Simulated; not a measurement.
**Two states of FeAgO2**

```yaml
crystal:
  lattice:
    - [3.01961, 0.00000, 0.00000]
    - [-1.50981, 2.61506, 0.00000]
    - [0.00000, 0.00000, 12.31593]
  atoms:
    - { symbol: Fe, position: [0.00000, 0.00000, 0.00000] }
    - { symbol: Fe, position: [0.00000, 0.00000, 0.50000] }
    - { symbol: O, position: [0.33330, 0.66670, 0.08330] }
    - { symbol: O, position: [0.66660, 0.33330, 0.58330] }
    - { symbol: O, position: [0.33330, 0.66670, 0.41670] }
    - { symbol: O, position: [0.66670, 0.33340, 0.91670] }
    - { symbol: Ag, position: [0.33330, 0.66670, 0.25000] }
    - { symbol: Ag, position: [0.66660, 0.33330, 0.75000] }
```

Level: PBE; 420 eV; 9×9×2 Γ-centred mesh; gaussian occupations (width 0.0438 eV); the program, fixed geometry.

State A: Fe1 up, Fe2 up (collinear spin). State B: Fe1 down, Fe2 up (collinear spin).

Problem. Compare the two self-consistent states.

Solution. State B is lower by 5.6 meV an atom at zero smearing. So small a gap isn't resolved on this mesh where a state is a metal.

```tsv
state	free energy (meV/atom)	largest moment in a small sphere (μB)	net moment (μB/cell)	gap on mesh (eV)	pressure (GPa)	largest force (eV/Å)
A	5.6	3.65	9.39	metal	6.9	0.05
B	0.0	3.66	0.00	metal	6.9	0.10
```

Origin: a database entry at a rescaled volume. Caveats: semilocal functionals often miss the gap of such magnets.

Time and hardware: of two timed runs behind this (inputs of 8 atoms), the shorter took 5.1 min of wall time and the longer 5.9 min, on one thread of Arm Neoverse V2. Launch command: `dft run input.yaml --threads 1 --pin off --max-ram 2560MiB --backend cpu --events-out ev --progress --plain --runs-dir out`. The hosts were shared, so the times are rough. The program was a development build.
